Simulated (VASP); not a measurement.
# SnS (Pnma) in VASP: settings compared, part 2 of 2

VASP 6.6.1. The steps go on from the part before.

**4. Band structure, PBE, spin-orbit coupling, no magnetisation**

INCAR reads:

```
SYSTEM = SnS
PREC = Accurate
ENCUT = 520
EDIFF = 1E-6
ISMEAR = 0
SIGMA = 0.03
LREAL = .FALSE.
LASPH = .TRUE.
NELM = 80
ALGO = Fast
ISIF = 2
LWAVE = .FALSE.
LCHARG = .FALSE.
MAGMOM = 0 0 0 0 0 0 0 0 0 0 0 0 0 0 0 0 0 0 0 0 0 0 0 0
LORBIT = 11
LSORBIT = .TRUE.
GGA_COMPAT = .FALSE.
GGA = PE
NBANDS = 98
KPAR = 2
```

KPOINTS reads:

```
regular mesh
0
G
  2 6 6
  0 0 0
```

POSCAR reads:

```
SnS                                     
1.0
   11.1022354472      0.0000000000      0.0000000000
    0.0000000000      3.9856078082     -0.0000000000
    0.0000000000      0.0000000000      4.2298583235
  Sn              S             
     4     4
Direct
     0.1185163126585520    0.2500000000000000    0.1099910988655009
     0.3814836873414479    0.7500000000000000    0.6099910988655010
     0.6185163126585520    0.2500000000000000    0.3900089011344991
     0.8814836873414480    0.7500000000000000    0.8900089011344990
     0.8532534970086473    0.2500000000000000    0.4743740982827416
     0.6467465029913527    0.7500000000000000    0.9743740982827416
     0.3532534970086472    0.2500000000000000    0.0256259017172584
     0.1467465029913527    0.7500000000000000    0.5256259017172584
```

KPOINTS_OPT is that of step 3.

Potentials or basis: VASP PAW PBE potentials, release 64 (Sn_d, S).

Run with:

```console
cat potpaw_PBE.64/Sn_d/POTCAR potpaw_PBE.64/S/POTCAR > POTCAR
mpirun -np 2 vasp_ncl > vasp.out
```

OUTCAR:

```text
SYSTEM = SnS
   PREC = Accurate
   ENCUT = 520
   EDIFF = 1E-6
   ISMEAR = 0
   LREAL = .FALSE.
   LASPH = .TRUE.
   NELM = 80
   ISIF = 2
   LORBIT = 11
   LSORBIT = .TRUE.
   GGA = PE

 ion  position               nearest neighbor table
   1  0.119  0.250  0.110-   7 2.63   8 2.68   8 2.68   8 3.19   8 3.19   4 3.43   4 3.43
   2  0.381  0.750  0.610-   8 2.63   7 2.68   7 2.68   7 3.19   7 3.19   3 3.43   3 3.43
   3  0.619  0.250  0.390-   5 2.63   6 2.68   6 2.68   6 3.19   6 3.19   2 3.43   2 3.43
   4  0.881  0.750  0.890-   6 2.63   5 2.68   5 2.68   5 3.19   5 3.19   1 3.43   1 3.43
   5  0.853  0.250  0.474-   3 2.63   4 2.68   4 2.68   4 3.19   4 3.19
   6  0.647  0.750  0.974-   4 2.63   3 2.68   3 2.68   3 3.19   3 3.19
   7  0.353  0.250  0.026-   1 2.63   2 2.68   2 2.68   2 3.19   2 3.19
   8  0.147  0.750  0.526-   2 2.63   1 2.68   1 2.68   1 3.19   1 3.19

  LATTYP: Found a simple orthorhombic cell.
 ALAT       =     3.9856078082
 B/A-ratio  =     1.0612831285
 C/A-ratio  =     2.7855815177

  Lattice vectors:

 A1 = (   0.0000000000,   3.9856078082,   0.0000000000)
 A2 = (   0.0000000000,   0.0000000000,   4.2298583235)
 A3 = (  11.1022354472,   0.0000000000,   0.0000000000)

Analysis of symmetry for initial positions (statically):
=====================================================================
[... 2694 lines left out ...]
     0.0000000     0.0000000     0.0000000     0.0000000     0.0000000     0.0000000     0.0000000
     0.0000000     0.0000000     0.0000000     0.0000000     0.0000000     0.0000000     0.0000000
     0.0000000     0.0000000     0.0000000     0.0000000     0.0000000     0.0000000     0.0000000
     0.0000000     0.0000000     0.0000000     0.0000000     0.0000000     0.0000000     0.0000000
     0.0000000     0.0000000     0.0000000     0.0000000     0.0000000     0.0000000     0.0000000

 total charge

# of ion       s       p       d       tot
------------------------------------------
    1        1.346   0.747  10.012  12.105
    2        1.346   0.747  10.012  12.105
    3        1.346   0.747  10.012  12.105
    4        1.346   0.747  10.012  12.105
    5        1.354   2.348   0.000   3.702
    6        1.354   2.348   0.000   3.702
    7        1.354   2.348   0.000   3.702
    8        1.354   2.348   0.000   3.702
--------------------------------------------------
tot         10.800  12.380  40.049  63.230

 magnetization (x)

# of ion       s       p       d       tot
------------------------------------------
    1        0.000   0.000   0.000   0.000
    2        0.000   0.000   0.000   0.000
    3        0.000   0.000   0.000   0.000
    4        0.000   0.000   0.000   0.000
    5        0.000   0.000   0.000   0.000
    6        0.000   0.000   0.000   0.000
    7        0.000   0.000   0.000   0.000
    8        0.000   0.000   0.000   0.000
--------------------------------------------------
tot          0.000   0.000   0.000   0.000

 magnetization (y)

# of ion       s       p       d       tot
------------------------------------------
    1        0.000   0.000   0.000   0.000
    2       -0.000  -0.000  -0.000  -0.000
    3       -0.000  -0.000  -0.000  -0.000
    4        0.000   0.000   0.000   0.000
    5       -0.000  -0.000   0.000  -0.000
    6        0.000   0.000   0.000   0.000
    7        0.000   0.000   0.000   0.000
    8       -0.000  -0.000   0.000  -0.000
--------------------------------------------------
tot          0.000   0.000   0.000   0.000

 magnetization (z)

# of ion       s       p       d       tot
------------------------------------------
    1        0.000   0.000   0.000   0.000
    2        0.000   0.000   0.000   0.000
    3        0.000   0.000   0.000   0.000
    4        0.000   0.000   0.000   0.000
    5        0.000   0.000   0.000   0.000
    6        0.000   0.000   0.000   0.000
    7        0.000   0.000   0.000   0.000
    8        0.000   0.000   0.000   0.000
--------------------------------------------------
tot          0.000   0.000   0.000   0.000
```

stdout:

```text
POSCAR found type information on POSCAR SnS
 POSCAR found :  2 types and       8 ions
 scaLAPACK will be used
 LDA part: xc-table for (Slater+PW92), standard interpolation
 POSCAR, INCAR and KPOINTS ok, starting setup
 FFT: planning ... GRIDC
 FFT: planning ... GRID_SOFT
 FFT: planning ... GRID
 WAVECAR not read
 entering main loop
 Start KPOINTS_OPT (optional k-point list driver)
k-point batch [1-32\318]
k-point batch [33-64\318]
k-point batch [65-96\318]
k-point batch [97-128\318]
k-point batch [129-160\318]
k-point batch [161-192\318]
k-point batch [193-224\318]
k-point batch [225-256\318]
k-point batch [257-288\318]
k-point batch [289-318\318]
```

It took 42 min on 2 MPI ranks of Intel Xeon 6975P-C (Granite Rapids), shared host; peak memory 1.5 GiB.

Results:

```
Free energy                                           : -35.4540 eV
Pressure                                              : 3.2 GPa
Largest force                                         : 0.049 eV/Å
Valence electrons inside the program's atomic spheres : Sn 12.11; S 3.70
```

Forces on the atoms (eV/Å):
```
Sn  -0.041  0.000 -0.027
Sn   0.041  0.000 -0.027
Sn  -0.041  0.000  0.027
Sn   0.041  0.000  0.027
S    0.012  0.000 -0.009
S   -0.012  0.000 -0.009
S    0.012  0.000  0.009
S   -0.012  0.000  0.009
```

**5. Band structure, TB-mBJ**

POSCAR is that of step 4.

INCAR.step1 reads:

```
SYSTEM = SnS
PREC = Accurate
ENCUT = 520
EDIFF = 1E-5
ISMEAR = 0
SIGMA = 0.03
LREAL = .FALSE.
LASPH = .TRUE.
NELM = 80
ALGO = Normal
ISIF = 2
LWAVE = .TRUE.
LCHARG = .FALSE.
NBANDS = 50
KPAR = 2
GGA = PE
```

INCAR.step2 reads:

```
SYSTEM = SnS
PREC = Accurate
ENCUT = 520
EDIFF = 1E-6
ISMEAR = 0
SIGMA = 0.03
LREAL = .FALSE.
LASPH = .TRUE.
NELM = 80
ALGO = Normal
ISIF = 2
LWAVE = .FALSE.
LCHARG = .FALSE.
METAGGA = MBJ
NBANDS = 50
KPAR = 2
ISTART = 1
```

KPOINTS reads:

```
regular mesh
0
G
  4 8 6
  0 0 0
```

KPOINTS_OPT is that of step 4.

Run with:

```console
cat potpaw_PBE.64/Sn_d/POTCAR potpaw_PBE.64/S/POTCAR > POTCAR
cp INCAR.step1 INCAR
mpirun -np 2 vasp_std > vasp.out
cp INCAR.step2 INCAR
mpirun -np 2 vasp_std > vasp.out
```

Wall time 16 min (2 MPI ranks of Intel Xeon 6975P-C (Granite Rapids), shared host); peak memory 0.81 GiB.

It converged, with:

```
Band gap on the k mesh  : 1.06 eV, indirect (least direct gap 1.54 eV)
Band gap along the path : 0.93 eV, indirect (least direct gap 1.13 eV)
```

Levels at the corners of the path, in eV from the valence-band top:
```csv
point,band 36,band 37,band 38,band 39,band 40,band 41,band 42,band 43,band 44,band 45
Γ,-2.67,-2.49,-1.50,-1.14,-0.96,0.97,3.32,3.34,3.37,3.66
X,-2.49,-1.13,-1.13,-1.00,-1.00,1.38,1.38,1.88,1.88,2.21
X,-2.49,-1.13,-1.13,-1.00,-1.00,1.38,1.38,1.88,1.88,2.21
S,-3.80,-2.79,-2.79,-1.87,-1.87,2.88,2.88,3.04,3.04,4.76
S,-3.80,-2.79,-2.79,-1.87,-1.87,2.88,2.88,3.04,3.04,4.76
Y,-2.32,-1.10,-1.10,-0.12,-0.12,1.66,1.66,1.99,1.99,2.06
Y,-2.32,-1.10,-1.10,-0.12,-0.12,1.66,1.66,1.99,1.99,2.06
Γ,-2.67,-2.49,-1.50,-1.14,-0.96,0.97,3.32,3.34,3.37,3.66
Γ,-2.67,-2.49,-1.50,-1.14,-0.96,0.97,3.32,3.34,3.37,3.66
Z,-2.78,-2.71,-2.71,-1.01,-1.01,2.79,2.79,3.09,3.09,4.18
Z,-2.78,-2.71,-2.71,-1.01,-1.01,2.79,2.79,3.09,3.09,4.18
U,-2.85,-1.15,-1.15,-1.15,-1.15,1.77,1.77,1.77,1.77,2.63
U,-2.85,-1.15,-1.15,-1.15,-1.15,1.77,1.77,1.77,1.77,2.63
R,-4.33,-2.08,-2.08,-2.08,-2.08,2.73,2.73,2.73,2.73,4.81
R,-4.33,-2.08,-2.08,-2.08,-2.08,2.73,2.73,2.73,2.73,4.81
T,-2.65,-0.98,-0.98,-0.10,-0.10,1.56,1.56,2.03,2.03,2.08
T,-2.65,-0.98,-0.98,-0.10,-0.10,1.56,1.56,2.03,2.03,2.08
Z,-2.78,-2.71,-2.71,-1.01,-1.01,2.79,2.79,3.09,3.09,4.18
Y,-2.32,-1.10,-1.10,-0.12,-0.12,1.66,1.66,1.99,1.99,2.06
T,-2.65,-0.98,-0.98,-0.10,-0.10,1.56,1.56,2.03,2.03,2.08
U,-2.85,-1.15,-1.15,-1.15,-1.15,1.77,1.77,1.77,1.77,2.63
X,-2.49,-1.13,-1.13,-1.00,-1.00,1.38,1.38,1.88,1.88,2.21
S,-3.80,-2.79,-2.79,-1.87,-1.87,2.88,2.88,3.04,3.04,4.76
R,-4.33,-2.08,-2.08,-2.08,-2.08,2.73,2.73,2.73,2.73,4.81
```

Caveat: the PAW data sets were made with another functional, which shifts forces and pressure a little; spin-orbit coupling is left out, which moves the levels of the heavy elements; the mesh misses the band edges, which the band path finds closer together.

**6. The runs side by side**

| level | potentials or basis | spin | k mesh | gap on the mesh (eV) | pressure (GPa) | largest force (eV/Å) |
| --- | --- | --- | --- | --- | --- | --- |
| PBE | VASP PAW PBE potentials, release 64 (Sn_d, S) | off | 4 × 8 × 6 | 0.77 | 3.2 | 0.07 |
| LDA | VASP PAW LDA potentials, release 64 (Sn_d, S) | off | 4 × 8 × 6 | 0.73 | -1.7 | 0.09 |
| PBE | VASP PAW PBE potentials, release 64 (Sn_d, S) | SOC, no magnetisation | 2 × 6 × 6 | - | 3.2 | 0.05 |
| TB-mBJ | VASP PAW PBE potentials, release 64 (Sn_d, S) | off | 4 × 8 × 6 | 1.06 | - | - |

Alike in all rows: task band structure; cell as given; cutoff (eV) 520; smearing gaussian 0.03 eV.

Caveats: spin-orbit coupling is left out, which moves the levels of the heavy elements (some runs); the mesh misses the band edges, which the band path finds closer together (some runs); the PAW data sets were made with another functional, which shifts forces and pressure a little (some runs).

Total energies depend on the potentials used, so only differences within one code and one set of settings carry meaning.

**7. Comparison with measurements**

Step 2. Measured gap of SnS: 1.09 eV (indirect; 300 K; “Linear dichroism of the optical properties of SnS and SnSe van der Waals crystals”, 2024, arxiv:2409.17412). This calculation gives 0.62 eV (-0.47 eV). 2 values of this kind are on record (1.09 to 1.16 eV); this one was drawn at random. Spin-orbit coupling on Sn is left out. The value is that of PBE, without temperature or zero-point motion. Semilocal functionals fall short of measured gaps as a rule.

Step 3. A measured gap of SnS is 1.09 eV (indirect; 300 K; “Linear dichroism of the optical properties of SnS and SnSe van der Waals crystals”, 2024, arxiv:2409.17412); the calculated 0.58 eV misses it by -0.51 eV. 2 values of this kind are on record (1.09 to 1.16 eV); this one was drawn at random. Spin-orbit coupling on Sn is left out. The value is that of LDA, without temperature or zero-point motion. Semilocal functionals fall short of measured gaps as a rule.

Step 5. A measured gap of SnS is 1.09 eV (indirect; 300 K; “Linear dichroism of the optical properties of SnS and SnSe van der Waals crystals”, 2024, arxiv:2409.17412); the calculated 0.93 eV misses it by -0.16 eV. 2 values of this kind are on record (1.09 to 1.16 eV); this one was drawn at random. Spin-orbit coupling on Sn is left out. The value is that of TB-mBJ, without temperature or zero-point motion.
